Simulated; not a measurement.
Level of theory: DFT PBE+D3(BJ), scalar-relativistic, plane waves, PAW.

Structure of TaS$_{2}$:

```yaml
crystal:
  lattice:
    - [1.65813, 0.95732, 11.63317]
    - [-1.65813, 0.95732, 11.63317]
    - [0.00000, -1.91464, 11.63317]
  atoms:
    - { symbol: Ta, position: [0.08300, 0.08300, 0.08300] }
    - { symbol: Ta, position: [0.91728, 0.91728, 0.91728] }
    - { symbol: S, position: [0.37198, 0.37198, 0.37198] }
    - { symbol: S, position: [0.53924, 0.53924, 0.53924] }
    - { symbol: S, position: [0.79405, 0.79405, 0.79405] }
    - { symbol: S, position: [0.62845, 0.62845, 0.62845] }
```

Cutoff 420 eV; k points 12×12×12 on the computed 6-atom cell (Γ-centred); Gaussian smearing, width 0.10 eV; no spin polarisation.

Levels along Γ–T–H2 | H0–L–Γ–S0 | S2–F–Γ, in eV from the Fermi level, sorted by energy at each point. Points in fractions of the primitive reciprocal vectors: Γ (0.000 0.000 0.000), T (-0.500 -0.500 -0.500), H2 (-0.500 -0.171 -0.829), H0 (-0.171 0.171 -0.500), L (0.000 0.000 -0.500), S0 (0.000 0.336 -0.336), S2 (-0.336 0.000 -0.664), F (-0.500 0.000 -0.500).
```
point k (1/Å, with 2π) band 22  band 23  band 24  band 25  band 26  band 27  band 28
    Γ             0.000    -0.59    -0.59    -0.45     0.23     0.23     0.24     1.47
    -             0.039    -0.59    -0.59    -0.52     0.23     0.23     0.30     1.47
    -             0.077    -0.69    -0.59    -0.59     0.23     0.23     0.43     1.45
    -             0.116    -0.91    -0.59    -0.59     0.23     0.23     0.57     1.43
    -             0.154    -1.15    -0.59    -0.59     0.23     0.23     0.71     1.41
    -             0.193    -1.39    -0.59    -0.59     0.23     0.23     0.82     1.38
    -             0.232    -1.40    -0.59    -0.59     0.23     0.23     0.90     1.35
    T             0.270    -1.40    -0.58    -0.58     0.23     0.23     0.92     1.33
    -             0.448    -1.41    -1.22    -1.05     0.45     0.54     1.10     1.21
    -             0.626    -2.02    -1.65    -1.14     0.45     0.53     0.92     1.70
    -             0.804    -2.06    -1.79    -1.16     0.01     0.44     0.93     2.23
    -             0.982    -2.24    -2.15    -1.30    -0.18     0.55     0.92     2.78
    -             1.160    -2.75    -2.54    -1.55    -0.03     0.81     1.06     3.09
    -             1.338    -3.19    -2.62    -1.86     0.35     1.16     1.32     2.71
   H2             1.516    -3.39    -2.63    -2.04     0.66     1.61     1.66     1.81
   H0             1.516    -3.39    -2.63    -2.04     0.66     1.61     1.66     1.81
    -             1.609    -3.18    -2.69    -2.02     0.61     1.32     1.86     1.95
    -             1.701    -2.98    -2.75    -1.96     0.44     0.90     2.07     2.28
    -             1.794    -2.89    -2.64    -1.90     0.22     0.52     2.28     2.61
    -             1.887    -2.70    -2.36    -1.88    -0.02     0.20     2.44     2.91
    -             1.979    -2.57    -1.95    -1.87    -0.36    -0.03     2.57     3.15
    -             2.072    -2.13    -1.90    -1.55    -0.74    -0.21     2.69     3.30
    L             2.165    -1.94    -1.82    -1.39    -0.97    -0.30     2.75     3.35
    -             2.321    -1.84    -1.84    -1.43    -0.94    -0.35     2.62     2.99
    -             2.478    -1.88    -1.65    -1.55    -0.82    -0.38     2.31     2.46
    -             2.635    -1.90    -1.75    -1.35    -0.57    -0.20     1.96     1.98
    -             2.792    -2.03    -1.74    -0.95    -0.27     0.22     1.59     1.59
    -             2.949    -1.82    -1.41    -0.61     0.02     0.59     1.13     1.38
    -             3.106    -1.25    -0.93    -0.46     0.19     0.52     0.59     1.44
    Γ             3.262    -0.59    -0.59    -0.45     0.23     0.23     0.24     1.47
    -             3.444    -1.38    -1.07    -0.46     0.23     0.56     0.64     1.44
    -             3.626    -1.88    -1.71    -0.67     0.20     0.62     0.89     1.57
    -             3.807    -2.15    -1.75    -1.05     0.01     0.34     1.01     2.08
    -             3.989    -2.52    -1.93    -1.39    -0.19     0.51     1.08     2.65
    -             4.171    -2.96    -2.40    -1.66    -0.03     0.85     1.22     2.92
    -             4.352    -2.97    -2.77    -1.92     0.40     1.20     1.45     2.59
   S0             4.534    -3.38    -2.63    -2.04     0.67     1.62     1.70     1.77
   S2             4.534    -3.38    -2.63    -2.04     0.67     1.62     1.70     1.77
    -             4.623    -3.34    -2.61    -1.99     0.57     1.18     1.95     2.00
    -             4.712    -3.13    -2.60    -1.89     0.38     0.78     2.14     2.32
    -             4.801    -2.76    -2.59    -1.77     0.14     0.43     2.31     2.64
    -             4.890    -2.62    -2.29    -1.64    -0.14     0.15     2.45     2.93
    -             4.979    -2.68    -1.85    -1.54    -0.48    -0.07     2.58     3.15
    -             5.068    -2.20    -1.50    -1.46    -0.85    -0.25     2.69     3.30
    F             5.157    -1.92    -1.47    -1.30    -1.09    -0.33     2.75     3.35
    -             5.315    -1.93    -1.56    -1.35    -0.97    -0.39     2.62     2.95
    -             5.474    -1.94    -1.66    -1.50    -0.76    -0.42     2.31     2.37
    -             5.632    -1.93    -1.73    -1.58    -0.48    -0.22     1.89     1.95
    -             5.790    -1.95    -1.75    -1.15    -0.16     0.20     1.54     1.58
    -             5.949    -1.80    -1.40    -0.71     0.09     0.57     1.13     1.38
    -             6.107    -1.26    -0.93    -0.48     0.21     0.51     0.59     1.44
    Γ             6.266    -0.59    -0.59    -0.45     0.23     0.23     0.24     1.47
```

Spin-orbit coupling is left out, which matters for the bands of heavy elements.

This form isn't the usual stable structure of the compound.

Cost: 1 run of about 6.1 core-minutes, on Arm Neoverse V1 (shared hosts).